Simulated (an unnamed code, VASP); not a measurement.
Given: the input of a run of VASP 6.6.1 on CdO (Monteponite).

Contents of INCAR:

```
SYSTEM = CdO
PREC     = Accurate       ! precision mode
ENCUT    = 520            ! plane-wave cutoff, eV
EDIFF    = 1E-7           ! SCF threshold, eV
ISMEAR   = -1             ! smearing method
SIGMA    = 0.05           ! smearing width, eV
LREAL    = .False.        ! projectors in reciprocal space
LASPH    = .True.         ! aspherical terms in the spheres
NELM     = 100            ! most SCF steps
ALGO     = Normal         ! electronic algorithm
ISIF     = 2              ! what is computed and relaxed
LWAVE    = .False.        ! write WAVECAR
LCHARG   = .False.        ! write CHGCAR
GGA      = RE             ! functional
```

The input KPOINTS:

```
regular mesh
0
Gamma
  10 10 10
  0 0 0
```

File POSCAR:

```
CdO
1.0
    0.0000000000      2.3495000000      2.3495000000
    2.3495000000      0.0000000000      2.3495000000
    2.3495000000      2.3495000000      0.0000000000
Cd O
1 1
Direct
    0.0000000000      0.0000000000      0.0000000000
    0.5000000000      0.5000000000      0.5000000000
```

File KPOINTS_OPT:

```
path GXWKGLUWLK,UX
10
line-mode
reciprocal
 0.0000000000  0.0000000000  0.0000000000  G
 0.5000000000  0.0000000000  0.5000000000  X

 0.5000000000  0.0000000000  0.5000000000  X
 0.5000000000  0.2500000000  0.7500000000  W

 0.5000000000  0.2500000000  0.7500000000  W
 0.3750000000  0.3750000000  0.7500000000  K

 0.3750000000  0.3750000000  0.7500000000  K
 0.0000000000  0.0000000000  0.0000000000  G

 0.0000000000  0.0000000000  0.0000000000  G
 0.5000000000  0.5000000000  0.5000000000  L

 0.5000000000  0.5000000000  0.5000000000  L
 0.6250000000  0.2500000000  0.6250000000  U

 0.6250000000  0.2500000000  0.6250000000  U
 0.5000000000  0.2500000000  0.7500000000  W

 0.5000000000  0.2500000000  0.7500000000  W
 0.5000000000  0.5000000000  0.5000000000  L

 0.5000000000  0.5000000000  0.5000000000  L
 0.3750000000  0.3750000000  0.7500000000  K

 0.6250000000  0.2500000000  0.6250000000  U
 0.5000000000  0.0000000000  0.5000000000  X
```

Potentials or basis: VASP PAW PBE potentials, release 64 (Cd, O).

Command:

```sh
$ cat potpaw_PBE.64/Cd/POTCAR potpaw_PBE.64/O/POTCAR > POTCAR
$ mpirun -np 1 vasp_std > vasp.out
```

Set up the same calculation for the unnamed code. Potentials there: unnamed-code PAW.

As run (the cutoff follows the program's own potentials):

input.yaml

```yaml
crystal:
  lattice:
    - [0.0, 2.3495, 2.3495]
    - [2.3495, 0.0, 2.3495]
    - [2.3495, 2.3495, 0.0]
  atoms:
    - { symbol: Cd, position: [0.0, 0.0, 0.0] }
    - { symbol: O, position: [0.5, 0.5, 0.5] }
hamiltonian:
  xc: revpbe
  pseudopotentials: { kind: paw }
kpoints:
  mp_grid: { grid: [10, 10, 10] }
  band_path:
    path:
      - [[0.0, 0.0, 0.0], [0.5, 0.0, 0.5], [0.5, 0.25, 0.75], [0.375, 0.375, 0.75], [0.0, 0.0, 0.0], [0.5, 0.5, 0.5], [0.625, 0.25, 0.625], [0.5, 0.25, 0.75], [0.5, 0.5, 0.5], [0.375, 0.375, 0.75]]
      - [[0.625, 0.25, 0.625], [0.5, 0.0, 0.5]]
    npoints: 14
scf:
  occupations: { method: fermi_dirac, width: 0.05 }
  n_extra_bands: 6
output:
  forces: true
  stress: true
  eigenvalues: true
  fatbands: false
```

Potentials or basis: unnamed-code PAW.

Launch:

```sh
$ dft run input.yaml --threads 2 --pin off --max-ram 5632MiB --backend cpu --events-out ev --progress --plain --runs-dir out
```

Both were run:

|  | VASP | unnamed code | unnamed code less VASP |
| --- | --- | --- | --- |
| gap on the k mesh at the Fermi level (eV) | none | none | - |
| pressure (GPa) | 10.9 | 9.4 | -1.51 |

A gap of «none» marks a metal or a gap that the smearing closes. The two sets of potentials don't hold the same shells in valence.

Caveats: this crystal is a semiconductor, whose small gap the functional closes, so the metal is an error of the method; the PAW data sets were made with another functional, which shifts forces and pressure a little (VASP); the pressure holds a Pulay correction of +0.5 GPa for the finite cutoff (unnamed code); the PAW data sets come from PBE, with cores solved anew for the run's functional, which leaves a small shift of forces and pressure (unnamed code).

Time and hardware:

|  | VASP | unnamed code |
| --- | --- | --- |
| wall time | not given | 1.5 s |
| run on | 1 core | 2 threads |
| processor | Intel Xeon Platinum 8175M (Skylake/Cascade Lake) | Arm Neoverse V1 |
| launch command | `mpirun -np 1 vasp_std > vasp.out` | `dft run input.yaml --threads 2 --pin off --max-ram 5632MiB --backend cpu --events-out ev --progress --plain --runs-dir out` |

Each time is that of a single run on a shared host, so it is rough. A time includes anything else that the run computed. The unnamed code was a development build. These times show the scale of the cost.
